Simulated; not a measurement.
Crystal: NbPd3.

```
Pd Nb
1.0
    -1.93500    1.93500    3.98000
     1.93500   -1.93500    3.98000
     1.93500    1.93500   -3.98000
Pd Nb
3 1
Direct
  0.50000 0.50000 0.00000
  0.25000 0.75000 0.50000
  0.75000 0.25000 0.50000
  0.00000 0.00000 0.00000
```

```yaml
Program: an electronic-structure code
Task: relaxation of cell and atoms
Functional: PBEsol
Dispersion: D3(BJ)
Potentials_or_basis: built-in PAW
Cutoff: "420 eV (not typed: the program's choice for these potentials)"
k_mesh: 10 × 10 × 10
Occupations: fermi-dirac, width 0.05 eV
Spin: no spin polarisation
```

At the start: volume 14.90 Å³/atom.

Problem. How do energy, volume and symmetry change on relaxing?

Solution. It ends after 4 steps and the volume is 14.50 Å³/atom (-2.7 %); space group I4/mmm (No. 139, to 0.05 Å).

Step by step:
| step | energy change (eV) | largest force (eV/Å) | volume (Å³) |
| --- | --- | --- | --- |
| 1 | 0.0000 | 0.0000 | 59.61 |
| 2 | -0.0335 | 0.0000 | 58.11 |
| 3 | -0.0337 | 0.0000 | 57.99 |
| 4 | -0.0332 | 0.0000 | 57.99 |

Final structure:
```
CELL_PARAMETERS angstrom
-1.91864 1.91864 3.93856
1.91864 -1.91864 3.93856
1.91864 1.91864 -3.93856
ATOMIC_POSITIONS crystal
Pd 0.50000 0.50000 0.00000
Pd 0.25000 0.75000 0.50000
Pd 0.75000 0.25000 0.50000
Nb 0.00000 0.00000 0.00000
```

Caveat: the plane-wave basis is chosen anew once the cell has moved, so the energies of steps on either side of that aren't comparable; pairwise dispersion overbinds metals, which lowers pressure and volume; the PAW data sets come from PBE, with cores solved anew for the run's functional, which leaves a small shift of forces and pressure.

The PBEsol+D3(BJ) cell relaxation behind this (4 atoms in its input) took 9.7 s (wall time) on 2 threads of AMD EPYC 9R45 (Zen 5), with a peak memory of 0.57 GiB. The command was `dft run input.yaml --threads 2 --pin off --max-ram 5632MiB --backend cpu --events-out ev --progress --plain --runs-dir out`. The host was shared, so the time is rough. The program was a development build.
